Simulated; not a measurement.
**Ba2YCu3O7: reading a single point**

```
CELL_PARAMETERS angstrom
3.85985 0.00000 0.00000
0.00000 3.92564 0.00000
0.00000 0.00000 11.79863
ATOMIC_POSITIONS crystal
Ba 0.50000 0.50000 0.18390
Ba 0.50000 0.50000 0.81610
Y 0.50000 0.50000 0.50000
Cu 0.00000 0.00000 0.00000
Cu 0.00000 0.00000 0.35470
Cu 0.00000 0.00000 0.64530
O 0.00000 0.00000 0.15810
O 0.00000 0.00000 0.84190
O 0.50000 0.00000 0.37790
O 0.50000 0.00000 0.62210
O 0.00000 0.50000 0.37760
O 0.00000 0.50000 0.62240
O 0.00000 0.50000 0.00000
```

Level: r2SCAN, no spin polarisation; 500 eV; 9×9×3 Γ-centred mesh; fermi-dirac occupations (width 0.026 eV); the program, fixed geometry.

(1) Is there a gap?

(2) Where is the largest force?

(3) What do density and ELF say about some of the short contacts?

(4) What does the stress say?

Origin: a database entry at a rescaled volume. Caveats: many states at the Fermi level without spin polarisation, so a magnetic state may lie lower.

Answers

(1) It is a metal, with about 3.9 states/eV a cell as the mean within 0.25 eV of the Fermi level, mostly O p (53 %) and Cu d (39 %).

(2) The largest is on Ba1 (and as large on other atoms): 0.20 eV/Å, components (0.00, 0.00, -0.20). It makes 84° with the line to a nearest neighbour, O7 at 2.77 Å.

(3) Cu–O at 1.87 Å: least valence density 0.80 e/Å³ and ELF 0.27 there. Y–O at 2.41 Å: least valence density 0.32 e/Å³ and ELF 0.14 there. Ba–O at 2.77 Å: least valence density 0.20 e/Å³ and ELF 0.10 there. These are pseudo-fields; inside the PAW spheres they differ from the all-electron ones.

(4) The pressure is -5.0 GPa (compression positive), so with the atoms held at these fractions the cell would first shrink. The principal stresses -5.8, -5.0, -4.3 GPa differ, so its shape would change too.

The run behind this (13 atoms in its input) needed 88 s of wall time on one thread of Intel Xeon 6975P-C (Granite Rapids). Command: `dft run input.yaml --threads 1 --pin off --max-ram 2560MiB --backend cpu --events-out ev --progress --plain --runs-dir out`. The host was shared, so the time is rough. The program was a development build.
